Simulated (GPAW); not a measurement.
# SiC (Moissanite 3C) in GPAW: convergence with plane-wave cutoff (eV)

Crystal: SiC (Moissanite 3C).

```
CELL_PARAMETERS angstrom
0.00000 2.17900 2.17900
2.17900 0.00000 2.17900
2.17900 2.17900 0.00000
ATOMIC_POSITIONS crystal
Si 0.00000 0.00000 0.00000
C 0.25000 0.25000 0.25000
```

```yaml
Program: GPAW 26.7.0
Task: G0W0 quasiparticle levels
Functional: PBE
Potentials_or_basis: GPAW PAW data sets (gpaw-data 1.2.1)
Cutoff: 250 eV
Basis: pw
k_mesh: 5 × 5 × 5
Occupations: fermi-dirac, width 0.001 eV
Spin: no spin polarisation
Frequency: ppa
Extrapolate: no
Qp_bands: 1
Response_ecut: 100 eV
Maxiter: 150
Integrate_gamma: WS
Vertex: none
All_k: no
Response_bands: 46
```

These are the settings of the first run; the series varies plane-wave cutoff (eV), with any setting tied to it.

Hardware: 1 thread of Arm Neoverse V2, on a shared host.

Task: The values tried are 250, 300, 350, 400, 500, 600, 700, loosest first. From which on does the gap on the mesh stay within 0.01 eV of the tightest run that finished?

Result: From 500 on.

```tsv
plane-wave cutoff (eV)	energy less the tightest run, at zero smearing (meV/atom)	gap on the mesh (eV)	quasiparticle gap at the points computed (eV)	SCF cycles	CPU time (s)	peak memory (GiB)
250	770.17	1.537	2.190	11	11	0.23
300	315.26	1.767	2.402	11	12	0.24
350	121.46	1.801	2.450	11	12	0.24
400	44.54	1.778	2.446	11	14	0.25
500	4.09	1.803	2.470	11	15	0.26
600	1.55	1.803	2.472	11	25	0.28
700	0.00	1.803	2.473	11	27	0.31
```

Against the tightest run, the quasiparticle gap at the points computed stays within 0.05 eV from 350 on. Not settled before the last step: the energy (to 1 meV/atom). The tightest run that finished is the yardstick and may itself not be fully converged.

Caveat, for the tightest run too: the k mesh is coarse (spacing up to 0.50 Å⁻¹), so the values aren't converged; the quasiparticle gap is taken among the few k points that were corrected; the long-wavelength limit can be off by a per cent or two; an odd mesh through Γ misses points on the zone boundary, where band edges often lie.

A gap of «none» marks a metal or a gap under the smearing width.
